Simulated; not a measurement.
**What a change of settings does to a run on LaZn**

The cell is COD entry 9008827, as deposited and not checked against the literature; nothing was relaxed. The listed cell was then made from it by scaling, straining or moving an atom.

First run: DFT, PBE, PAW with the program's default frozen-core files, scalar-relativistic.

Command: `dft run input.yaml --threads 1 --pin off --max-ram 2048MiB --backend cpu --events-out ev --progress --plain --runs-dir out` The run took 7.9 s on 1 thread of Arm Neoverse V1 (shared host), peak memory 0.43 GiB.

```yaml
crystal:
  lattice:
    - [3.6949847932, 0.0, 0.0]
    - [0.0, 3.6949847932, 0.0]
    - [0.0, 0.0, 3.8625]
  atoms:
    - { symbol: La, position: [0.5, 0.5, 0.5] }
    - { symbol: Zn, position: [0.0, 0.0, 0.0] }
kpoints:
  mp_grid: { grid: [9, 9, 9] }
scf:
  occupations: { method: fermi_dirac, width: 0.05 }
hamiltonian:
  xc: pbe
  pseudopotentials: { kind: paw }
output:
  forces: true
  stress: true
  eigenvalues: true
  efg: { contact_densities: true }
  write_density: true
  write_potential: true
  elf: true
  volumetric_format: npy
```

Result: converged; pressure 0.60 GPa; 6 SCF iterations.

Spin–orbit coupling is left out, though it moves levels of the heavy atoms by tenths of an eV or more.

The input is then changed:

```diff
@@ -12,6 +12,7 @@
   occupations: { method: fermi_dirac, width: 0.05 }
 hamiltonian:
-  xc: pbe
+  xc: rpbe
   pseudopotentials: { kind: paw }
+  dispersion: d4
 output:
   forces: true
@@ -19,7 +20,3 @@
   eigenvalues: true
   efg: { contact_densities: true }
-  write_density: true
-  write_potential: true
-  elf: true
-  volumetric_format: npy
```

(1) What does the second run give?

## Answers

(1) It converged; pressure -0.32 GPa; 6 SCF iterations.
